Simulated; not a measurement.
# Sensitivity of the gradients in SnPS3 to the input

This input was run with an electronic-structure code:

```yaml
crystal:
  lattice:
    - [6.630607, 0.0, 0.0]
    - [0.0, 7.731397, 0.0]
    - [-6.388693, 0.0, 9.450518]
  atoms:
    - { symbol: Sn, position: [0.261495, 0.641805, 0.223401] }
    - { symbol: Sn, position: [0.738505, 0.141805, 0.276599] }
    - { symbol: Sn, position: [0.738505, 0.358195, 0.776599] }
    - { symbol: Sn, position: [0.261495, 0.858195, 0.723401] }
    - { symbol: P, position: [0.627669, 0.604109, 0.071186] }
    - { symbol: P, position: [0.372331, 0.104109, 0.428814] }
    - { symbol: P, position: [0.372331, 0.395891, 0.928814] }
    - { symbol: P, position: [0.627669, 0.895891, 0.571186] }
    - { symbol: S, position: [0.862676, 0.496996, 0.264392] }
    - { symbol: S, position: [0.137324, 0.996996, 0.235608] }
    - { symbol: S, position: [0.137324, 0.503004, 0.735608] }
    - { symbol: S, position: [0.862676, 0.003004, 0.764392] }
    - { symbol: S, position: [0.794272, 0.684296, 0.973967] }
    - { symbol: S, position: [0.205728, 0.184296, 0.526033] }
    - { symbol: S, position: [0.205728, 0.315704, 0.026033] }
    - { symbol: S, position: [0.794272, 0.815704, 0.473967] }
    - { symbol: S, position: [0.411477, 0.796493, 0.063579] }
    - { symbol: S, position: [0.588523, 0.296493, 0.436421] }
    - { symbol: S, position: [0.588523, 0.203507, 0.936421] }
    - { symbol: S, position: [0.411477, 0.703507, 0.563579] }
kpoints:
  mp_grid: { grid: [6, 4, 4] }
scf:
  occupations: { method: fermi_dirac, width: 0.05 }
hamiltonian:
  xc: pbe
  pseudopotentials: { kind: paw, source: dft }
output:
  forces: true
  stress: true
  populations: true
  efg:
    quadrupole_moments_barn: { Sn: -0.132, S: -0.0694 }
    contact_densities: true
basis:
  ecutwfc: "200 eV"
  ecutrho_ratio: 6
```

The quadrupole moment typed for Sn is that of the 23.9 keV Mössbauer state of ¹¹⁹Sn; the ground state has I = 1/2 and no quadrupole moment.

```sh
dft run input.yaml --threads 1 --pin off --max-ram 3072MiB --backend cpu --events-out ev --progress --plain --runs-dir out
```

It converged. Of its output the block on the nuclei alone is shown, without the SCF iterations, energies, forces and stress (one atom of each set):

```
--- PAW observables at the nuclei: V_zz in 10²¹ V/m², potentials from the cell's mean, atoms counted from 1 ---
  atom   1  Sn V_zz =    -4.592847   η = 0.4577   by run symmetry: allowed   C_q = +14.6592 MHz
            electrostatic potential = -8073.525550 V   contact ρ = none
  atom   5  P  V_zz =    +0.752361   η = 0.6705   by run symmetry: allowed
            electrostatic potential = -1489.841786 V   contact ρ = 16102.411586 e/Å³
  atom   9  S  V_zz =   +16.261208   η = 0.7765   by run symmetry: allowed   C_q = -27.2877 MHz
            electrostatic potential = -1631.357256 V   contact ρ = 19864.642757 e/Å³
  atom  13  S  V_zz =   +14.435073   η = 0.8599   by run symmetry: allowed   C_q = -24.2233 MHz
            electrostatic potential = -1631.098074 V   contact ρ = 19865.012854 e/Å³
  atom  17  S  V_zz =   +14.794284   η = 0.7788   by run symmetry: allowed   C_q = -24.8261 MHz
            electrostatic potential = -1631.257061 V   contact ρ = 19864.773522 e/Å³
```

**Question.** Can these gradients be trusted, and how do they compare with a run on standard settings?

**Answer.** Not as converged values. Against the standard input the change is `basis.ecutwfc`: not typed → 200 eV; `basis.ecutrho_ratio`: not typed → 6; `hamiltonian.pseudopotentials`: {kind: paw} → {kind: paw, source: dft}. A site carries the number of its first atom; V_zz in 10²¹ V/m².

```json
{"site": "Sn", "V_zz standard": "-7.15", "η standard": "0.63", "V_zz here": "-4.59", "η here": "0.46"}
{"site": "P", "V_zz standard": "0.72", "η standard": "0.84", "V_zz here": "0.75", "η here": "0.67"}
{"site": "S9", "V_zz standard": "17.19", "η standard": "0.56", "V_zz here": "16.26", "η here": "0.78"}
{"site": "S13", "V_zz standard": "15.93", "η standard": "0.55", "V_zz here": "14.44", "η here": "0.86"}
{"site": "S17", "V_zz standard": "16.48", "η standard": "0.45", "V_zz here": "14.79", "η here": "0.78"}
```

The largest change of V_zz is on Sn, from -7.15 to -4.59. In per cent, |V_zz| changes by -36 on Sn, +4 on P, -10 to -5 on S (all sites that start above 0.5). Where |V_zz| stays above 0.1, η moves most on S17, from 0.45 to 0.78. The changed run reads another set of PAW files, with 180 valence electrons a neutral cell instead of 148. At these positions the changed run has forces up to 0.8 eV/Å, so its atoms aren't at their own equilibrium. Its pressure is -6 GPa, against 0 GPa in the reference run. SCF iterations: 7 and 10. New warnings: cutoff below recommended. In the changed run the cutoff of 200 eV lies below the one recommended for these PAW files, so its values aren't converged ones.

On the reference run: Without spin–orbit coupling (the program notes it for Sn) the gradients can shift by some per cent, and by up to a factor of two, as the program warns.

Cost: of two timed runs behind this (inputs of 20 atoms), the shorter needed 75 s of wall time and the longer 2.5 min, on one thread of Arm Neoverse V2. The hosts were shared, so the times are rough. The program was a development build.
